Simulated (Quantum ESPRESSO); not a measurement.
# TiSi (Amm2) in Quantum ESPRESSO: a series of runs, part 2 of 2

Quantum ESPRESSO 7.5. Earlier steps stand in the parts before.

## (3) Single point, LDA, 13.80 Å³/atom

pw.in

```
&CONTROL
  calculation = 'scf'
  prefix = 'pwscf'
  outdir = './tmp'
  pseudo_dir = './pseudo'
  tprnfor = .true.
  tstress = .true.
  disk_io = 'nowf'
/
&SYSTEM
  ibrav = 0
  nat = 2
  ntyp = 2
  ecutwfc = 45
  ecutrho = 360
  nbnd = 14
  occupations = 'smearing'
  smearing = 'fd'
  degauss = 0.00367493
/
&ELECTRONS
  conv_thr = 4d-10
  electron_maxstep = 120
  mixing_beta = 0.5
/
ATOMIC_SPECIES
Ti    47.8670 ti_lda_v1.4.uspp.F.UPF
Si    28.0850 si_lda_v1.uspp.F.UPF
CELL_PARAMETERS angstrom
   3.7213976681    0.0000000000    0.0000000000
   0.0000000000    1.7698152839    2.0958058675
   0.0000000000   -1.7698152839    2.0958058675
ATOMIC_POSITIONS crystal
Ti     0.0000000000    0.0448360000    0.0448360000
Si     0.5000000000    0.5566640000    0.5566640000
K_POINTS automatic
7 10 10 0 0 0
```

Potentials or basis: GBRV 1.5 LDA.

Started as:

```console
$ OMP_NUM_THREADS=1 mpirun -n 2 pw.x -nk 2 -in pw.in > pw.out
```

pw.out:

```text
This program is part of the open-source Quantum ESPRESSO suite
     for quantum simulation of materials; please cite
         "P. Giannozzi et al., J. Phys.:Condens. Matter 21 395502 (2009);
         "P. Giannozzi et al., J. Phys.:Condens. Matter 29 465901 (2017);
         "P. Giannozzi et al., J. Chem. Phys. 152 154105 (2020);
     in publications or presentations arising from this work. More details at

     Message from routine setup:
     using ibrav=0 with symmetry is DISCOURAGED, use correct ibrav instead

     K-points division:     npool     =       2
     Subspace diagonalization in iterative solution of the eigenvalue problem:
     a serial algorithm will be used

     G-vector sticks info
     --------------------
     sticks:   dense  smooth     PW     G-vecs:    dense   smooth      PW
     Sum        1049     517    173                21489     7597    1409

     Using Slab Decomposition

     bravais-lattice index     =            0
     lattice parameter (alat)  =       7.0324  a.u.
     unit-cell volume          =     186.2995 (a.u.)^3
     number of atoms/cell      =            2
     number of atomic types    =            2
     number of electrons       =        16.00
     number of Kohn-Sham states=           14
     kinetic-energy cutoff     =      45.0000  Ry
     charge density cutoff     =     360.0000  Ry
     scf convergence threshold =      4.0E-10
     mixing beta               =       0.5000
     number of iterations used =            8  plain     mixing
     Exchange-correlation= SLA  PZ   NOGX NOGC
                           (   1   1   0   0   0   0   0)

     celldm(1)=   7.032422  celldm(2)=   0.000000  celldm(3)=   0.000000
     celldm(4)=   0.000000  celldm(5)=   0.000000  celldm(6)=   0.000000

     crystal axes: (cart. coord. in units of alat)
               a(1) = (   1.000000   0.000000   0.000000 )
               a(2) = (   0.000000   0.475578   0.563177 )
               a(3) = (   0.000000  -0.475578   0.563177 )

     reciprocal axes: (cart. coord. in units 2 pi/alat)
               b(1) = (  1.000000  0.000000 -0.000000 )
               b(2) = ( -0.000000  1.051352  0.887820 )
               b(3) = (  0.000000 -1.051352  0.887820 )

     PseudoPot. # 1 for Ti read from file:
     ti_lda_v1.4.uspp.F.UPF
     Pseudo is Ultrasoft + core correction, Zval = 12.0
     Generated by new atomic code, or converted to UPF format
     Using radial grid of  851 points,  6 beta functions with:
                l(1) =   0
                l(2) =   0
                l(3) =   1
                l(4) =   1
                l(5) =   2
                l(6) =   2
     Q(r) pseudized with  6 coefficients,  rinner =    1.000   1.000   1.000
                                                       1.000   1.000

     PseudoPot. # 2 for Si read from file:
     si_lda_v1.uspp.F.UPF
     Pseudo is Ultrasoft + core correction, Zval =  4.0
     Generated by new atomic code, or converted to UPF format
     Using radial grid of  899 points,  6 beta functions with:
                l(1) =   0
                l(2) =   0
                l(3) =   1
                l(4) =   1
                l(5) =   2
                l(6) =   2
     Q(r) pseudized with  8 coefficients,  rinner =    0.900   0.900   0.900
                                                       0.900   0.900

     atomic species   valence    mass     pseudopotential
     Ti               12.00    47.86700     Ti( 1.00)
     Si                4.00    28.08500     Si( 1.00)

      4 Sym. Ops. (no inversion) found

   Cartesian axes

     site n.     atom                  positions (alat units)
         1        Ti     tau(   1) = (   0.0000000  -0.0000000   0.0505012  )
         2        Si     tau(   2) = (   0.5000000  -0.0000000   0.6270008  )

     number of k points=   124  Fermi-Dirac smearing, width (Ry)=  0.0037

     Number of k-points >= 100: set verbosity='high' to print them.

     Dense  grid:    21489 G-vectors     FFT dimensions: (  45,  32,  32)

     Smooth grid:     7597 G-vectors     FFT dimensions: (  32,  24,  24)

     Check: negative core charge=   -0.000009

     Initial potential from superposition of free atoms

     starting charge      14.9994, renormalised to      16.0000

     negative rho (up, down):  9.278E-04 0.000E+00
     Starting wfcs are   14 randomized atomic wfcs

     Self-consistent Calculation

     iteration #  1     ecut=    45.00 Ry     beta= 0.50
     Davidson diagonalization with overlap
     ethr =  1.00E-02,  avg # of iterations =  3.9

     negative rho (up, down):  1.003E-03 0.000E+00

     total energy              =    -128.85996286 Ry
     estimated scf accuracy    <       0.31151913 Ry

     iteration #  2     ecut=    45.00 Ry     beta= 0.50
     Davidson diagonalization with overlap
     ethr =  1.95E-03,  avg # of iterations =  2.4

     negative rho (up, down):  6.273E-04 0.000E+00

     total energy              =    -128.90618954 Ry
     estimated scf accuracy    <       0.26613095 Ry

     iteration #  3     ecut=    45.00 Ry     beta= 0.50
     Davidson diagonalization with overlap
     ethr =  1.66E-03,  avg # of iterations =  1.5

     negative rho (up, down):  4.708E-04 0.000E+00

     total energy              =    -128.96064510 Ry
     estimated scf accuracy    <       0.01111980 Ry

     iteration #  4     ecut=    45.00 Ry     beta= 0.50
     Davidson diagonalization with overlap
     ethr =  6.95E-05,  avg # of iterations =  2.6

     negative rho (up, down):  3.495E-04 0.000E+00

     total energy              =    -128.96263198 Ry
     estimated scf accuracy    <       0.00018453 Ry

     iteration #  5     ecut=    45.00 Ry     beta= 0.50
     Davidson diagonalization with overlap
     ethr =  1.15E-06,  avg # of iterations =  4.2

     negative rho (up, down):  3.147E-04 0.000E+00

     total energy              =    -128.96267554 Ry
     estimated scf accuracy    <       0.00001076 Ry

     iteration #  6     ecut=    45.00 Ry     beta= 0.50
     Davidson diagonalization with overlap
     ethr =  6.72E-08,  avg # of iterations =  2.5

     negative rho (up, down):  3.094E-04 0.000E+00

     total energy              =    -128.96267777 Ry
     estimated scf accuracy    <       0.00000042 Ry

     iteration #  7     ecut=    45.00 Ry     beta= 0.50
     Davidson diagonalization with overlap
     ethr =  2.60E-09,  avg # of iterations =  2.6

     negative rho (up, down):  3.090E-04 0.000E+00

     total energy              =    -128.96267790 Ry
     estimated scf accuracy    <       0.00000005 Ry

     iteration #  8     ecut=    45.00 Ry     beta= 0.50
     Davidson diagonalization with overlap
     ethr =  3.42E-10,  avg # of iterations =  2.1

     negative rho (up, down):  3.089E-04 0.000E+00

     total energy              =    -128.96267767 Ry
     estimated scf accuracy    <          9.6E-09 Ry

     iteration #  9     ecut=    45.00 Ry     beta= 0.50
     Davidson diagonalization with overlap
     ethr =  5.99E-11,  avg # of iterations =  1.8

     negative rho (up, down):  3.089E-04 0.000E+00

     total energy              =    -128.96267767 Ry
     estimated scf accuracy    <          5.9E-10 Ry

     iteration # 10     ecut=    45.00 Ry     beta= 0.50
     Davidson diagonalization with overlap
     ethr =  3.68E-12,  avg # of iterations =  2.6

     negative rho (up, down):  3.089E-04 0.000E+00

     End of self-consistent calculation

     Number of k-points >= 100: set verbosity='high' to print the bands.

     the Fermi energy is    13.9100 ev

!    total energy              =    -128.96267767 Ry
     estimated scf accuracy    <          1.2E-11 Ry
     smearing contrib. (-TS)   =      -0.00064674 Ry
     internal energy E=F+TS    =    -128.96203093 Ry

     The total energy is F=E-TS. E is the sum of the following terms:
     one-electron contribution =     -43.97478042 Ry
     hartree contribution      =      29.32144769 Ry
     xc contribution           =     -22.44484121 Ry
     ewald contribution        =     -91.86385699 Ry

     convergence has been achieved in  10 iterations

     negative rho (up, down):  3.089E-04 0.000E+00

     Forces acting on atoms (cartesian axes, Ry/au):

     atom    1 type  1   force =     0.00000000    0.00000000    0.00198028
     atom    2 type  2   force =     0.00000000   -0.00000000   -0.00198028

     Total force =     0.002801     Total SCF correction =     0.000001

     Computing stress (Cartesian axis) and pressure

     negative rho (up, down):  3.089E-04 0.000E+00
          total   stress  (Ry/bohr**3)                   (kbar)     P=        6.47
   0.00016572   0.00000000  -0.00000000           24.38        0.00       -0.00
  -0.00000000   0.00007181  -0.00000000           -0.00       10.56       -0.00
   0.00000000   0.00000000  -0.00010562            0.00        0.00      -15.54

=------------------------------------------------------------------------------=
   JOB DONE.
=------------------------------------------------------------------------------=
```

Results:

* Free energy: -1754.6266 eV
* Pressure: 0.6 GPa
* Largest force: 0.051 eV/Å
* Band gap on the k mesh: none (metal or under the smearing width)

## (4) Single point, LDA, 14.10 Å³/atom

Changes to pw.in since step 3:

```diff
@@ -29,5 +29,5 @@
 CELL_PARAMETERS angstrom
-   3.7213976681    0.0000000000    0.0000000000
-   0.0000000000    1.7698152839    2.0958058675
-   0.0000000000   -1.7698152839    2.0958058675
+   3.7476055574    0.0000000000    0.0000000000
+   0.0000000000    1.7822791824    2.1105655500
+   0.0000000000   -1.7822791824    2.1105655500
 ATOMIC_POSITIONS crystal
```

Started as:

```console
$ OMP_NUM_THREADS=1 mpirun -n 2 pw.x -nk 2 -in pw.in > pw.out
```

The run converged. Its results:

```yaml
Free_energy: -1754.6232 eV
Pressure: -2.5 GPa
Largest_force: 0.045 eV/Å
Band_gap_on_the_k_mesh: none (metal or under the smearing width)
```

## (5) Single point, LDA, 14.39 Å³/atom

Changes to pw.in since step 4:

```diff
@@ -29,5 +29,5 @@
 CELL_PARAMETERS angstrom
-   3.7476055574    0.0000000000    0.0000000000
-   0.0000000000    1.7822791824    2.1105655500
-   0.0000000000   -1.7822791824    2.1105655500
+   3.7734519297    0.0000000000    0.0000000000
+   0.0000000000    1.7945711514    2.1251216345
+   0.0000000000   -1.7945711514    2.1251216345
 ATOMIC_POSITIONS crystal
```

Started as:

```console
$ OMP_NUM_THREADS=1 mpirun -n 2 pw.x -nk 2 -in pw.in > pw.out
```

Results (log left out):

```yaml
Free_energy: -1754.6088 eV
Pressure: -5.4 GPa
Largest_force: 0.039 eV/Å
Band_gap_on_the_k_mesh: none (metal or under the smearing width)
```

## (6) Single point, LDA, 14.68 Å³/atom

Changes to pw.in since step 5:

```diff
@@ -29,5 +29,5 @@
 CELL_PARAMETERS angstrom
-   3.7734519297    0.0000000000    0.0000000000
-   0.0000000000    1.7945711514    2.1251216345
-   0.0000000000   -1.7945711514    2.1251216345
+   3.7989490000    0.0000000000    0.0000000000
+   0.0000000000    1.8066970000    2.1394810000
+   0.0000000000   -1.8066970000    2.1394810000
 ATOMIC_POSITIONS crystal
```

Potentials or basis: GBRV 1.5 LDA.

Started as:

```console
$ OMP_NUM_THREADS=1 mpirun -n 2 pw.x -nk 2 -in pw.in > pw.out
```

Hardware: 2 MPI ranks of Arm Neoverse V2, shared host.

The run converged. Its results:

- Free energy: -1754.5844 eV
- Pressure: -8.0 GPa
- Largest force: 0.033 eV/Å
- Band gap on the k mesh: none (metal or under the smearing width)

## (7) Single point, LDA, 14.98 Å³/atom

Changes to pw.in since step 6:

```diff
@@ -29,5 +29,5 @@
 CELL_PARAMETERS angstrom
-   3.7989490000    0.0000000000    0.0000000000
-   0.0000000000    1.8066970000    2.1394810000
-   0.0000000000   -1.8066970000    2.1394810000
+   3.8241083359    0.0000000000    0.0000000000
+   0.0000000000    1.8186622295    2.1536501613
+   0.0000000000   -1.8186622295    2.1536501613
 ATOMIC_POSITIONS crystal
```

Started as:

```console
$ OMP_NUM_THREADS=1 mpirun -n 2 pw.x -nk 2 -in pw.in > pw.out
```

Hardware: 2 MPI ranks of Arm Neoverse V2, shared host.

Results (log left out):

```yaml
Free_energy: -1754.5510 eV
Pressure: -10.3 GPa
Largest_force: 0.027 eV/Å
Band_gap_on_the_k_mesh: none (metal or under the smearing width)
```

## (8) Single point, LDA, 15.27 Å³/atom

Changes to pw.in since step 7:

```diff
@@ -29,5 +29,5 @@
 CELL_PARAMETERS angstrom
-   3.8241083359    0.0000000000    0.0000000000
-   0.0000000000    1.8186622295    2.1536501613
-   0.0000000000   -1.8186622295    2.1536501613
+   3.8489409040    0.0000000000    0.0000000000
+   0.0000000000    1.8304720554    2.1676352944
+   0.0000000000   -1.8304720554    2.1676352944
 ATOMIC_POSITIONS crystal
```

Started as:

```console
$ OMP_NUM_THREADS=1 mpirun -n 2 pw.x -nk 2 -in pw.in > pw.out
```

The run converged. Its results:

* Free energy: -1754.5096 eV
* Pressure: -12.3 GPa
* Largest force: 0.021 eV/Å
* Band gap on the k mesh: none (metal or under the smearing width)

## (9) Single point, LDA, 15.57 Å³/atom

Changes to pw.in since step 8:

```diff
@@ -29,5 +29,5 @@
 CELL_PARAMETERS angstrom
-   3.8489409040    0.0000000000    0.0000000000
-   0.0000000000    1.8304720554    2.1676352944
-   0.0000000000   -1.8304720554    2.1676352944
+   3.8734571121    0.0000000000    0.0000000000
+   0.0000000000    1.8421314274    2.1814422609
+   0.0000000000   -1.8421314274    2.1814422609
 ATOMIC_POSITIONS crystal
```

Potentials or basis: GBRV 1.5 LDA.

Started as:

```console
$ OMP_NUM_THREADS=1 mpirun -n 2 pw.x -nk 2 -in pw.in > pw.out
```

The run converged. Its results:

```yaml
Free_energy: -1754.4611 eV
Pressure: -14.2 GPa
Largest_force: 0.016 eV/Å
Band_gap_on_the_k_mesh: none (metal or under the smearing width)
```

## (10) Equation of state, LDA

This step only gathers the single runs of the series.

Results:

- Equilibrium volume: 13.86 Å³/atom
- Bulk modulus at fixed shape and positions: 155 GPa
- Pressure derivative of the bulk modulus: 4.1

Energy against volume, from the lowest point:
```tsv
volume (Å³/atom)	energy (meV/atom)
13.803	0.00
14.097	1.72
14.391	8.93
14.684	21.13
14.978	37.81
15.272	58.49
15.566	82.77
```

Caveat: the cell was scaled at fixed shape and fractional positions, which overstates the stiffness of a crystal with free parameters, most of all of layers and chains.

## (11) For comparison

An earlier run on the cell as given: functional PBEsol; potentials or basis GBRV 1.5 PBEsol; cutoff 612 eV; density cutoff 4898 eV; k mesh 7 × 10 × 10; occupations fermi-dirac, width 0.05 eV; no spin polarisation.

* Pressure: -4.5 GPa
* Largest force: 0.042 eV/Å
* Band gap on the k mesh: none (metal or under the smearing width)

## (12) The runs side by side

| task | level | potentials or basis | form of the LDA correlation | gap on the mesh (eV) | pressure (GPa) | largest force (eV/Å) |
| --- | --- | --- | --- | --- | --- | --- |
| band structure | PBEsol | GBRV 1.5 PBEsol | - | none | -4.5 | 0.04 |
| equation of state | LDA | GBRV 1.5 LDA | PZ81 | - | - | - |
| single point | PBEsol | GBRV 1.5 PBEsol | - | none | -4.5 | 0.04 |

Alike in all rows: no spin polarisation; cell as given; k mesh 7 × 10 × 10; cutoff (eV) 612; smearing fermi-dirac 0.05 eV.

Caveats: the cell was scaled at fixed shape and fractional positions, which overstates the stiffness of a crystal with free parameters, most of all of layers and chains (some runs).

Absolute energies hang on the potentials; compare differences alone.
